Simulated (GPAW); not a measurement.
The system is NbRu.

```
Ru Nb
1.0
     3.18400    0.00000    0.00000
     0.00000    3.18400    0.00000
     0.00000    0.00000    3.18400
Ru Nb
1 1
Direct
  0.50000 0.50000 0.50000
  0.00000 0.00000 0.00000
```

| Item | Value |
| --- | --- |
| Program | GPAW 26.7.0 |
| Task | relaxation of cell and atoms |
| Functional | PBEsol |
| Dispersion | D3(BJ) |
| Potentials or basis | PAW data sets generated in the run's folder for this functional |
| Cutoff | 600 eV |
| Basis | pw |
| k mesh | 8 × 8 × 8 |
| Occupations | fermi-dirac, width 0.05 eV |
| Spin | no spin polarisation |

At the start: pressure -16.8 GPa; volume 16.14 Å³/atom.

Task: Where does the relaxation end?

Result: Over 4 steps the energy falls by 63.3 meV/atom and the volume is 15.00 Å³/atom (-7.1 %); space group Pm-3m (No. 221, to 0.05 Å).

The path:
| step | energy change (eV) | largest force (eV/Å) | pressure (GPa) | volume (Å³) |
| --- | --- | --- | --- | --- |
| 1 | 0.0000 | 0.0000 | -16.79 | 32.28 |
| 2 | -0.0935 | 0.0000 | -9.17 | 31.13 |
| 3 | -0.1263 | 0.0000 | 0.87 | 29.90 |
| 4 | -0.1265 | 0.0000 | -0.04 | 30.00 |

Final structure:
```
Ru Nb
1.0
     3.10728    0.00000    0.00000
     0.00000    3.10728    0.00000
     0.00000    0.00000    3.10728
Ru Nb
1 1
Direct
  0.50000 0.50000 0.50000
  0.00000 0.00000 0.00000
```

Caveat: the real-space grid changes only in steps as the cell moves; pairwise dispersion overbinds metals, which lowers pressure and volume.

Cost: the PBEsol+D3(BJ) cell relaxation behind this (2 atoms in its input) took 81 s (wall time) on one thread of Arm Neoverse V1. The host was shared with other jobs.
